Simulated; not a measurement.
BaO (P6_3/mmc) under several functionals

Plane-wave DFT with scalar-relativistic PAW potentials. The same structure was relaxed (cell and atoms, symmetry kept) in separate runs at each level. This form isn't the usual stable structure of the compound. No spin polarisation.

Problem. How do the levels LDA, PBE, PBEsol compare?

Solution.
| level | cutoff (eV) | k mesh | V (Å³/atom) | a (Å) | c (Å) | gap (eV) |
| --- | --- | --- | --- | --- | --- | --- |
| LDA | 420 | 12×12×4 | 19.220 | 3.703 | 6.472 | 2.37 |
| PBEsol | 420 | 12×12×4 | 19.868 | 3.746 | 6.538 | 2.44 |
| PBE | 420 | 6×6×4 | 20.911 | 3.813 | 6.643 | 2.52 |

The usual order of volumes, LDA < PBEsol < PBE, holds here (19.220, 19.868, 20.911 Å³/atom). As a rule LDA overbinds; PBEsol, built on the gradient expansion of slowly varying densities, lies between LDA and PBE; PBE's stronger gradient term for exchange weakens bonds. Each gap belongs to its own cell, so it mixes the functional's effect with that of the volume; gaps are the least found on the k mesh or on a band path.

Spin-orbit coupling is left out, which matters for the bands of heavy elements.

Cost: 3 runs of about 1.5 core-minutes in all, on Arm Neoverse V1 (shared hosts).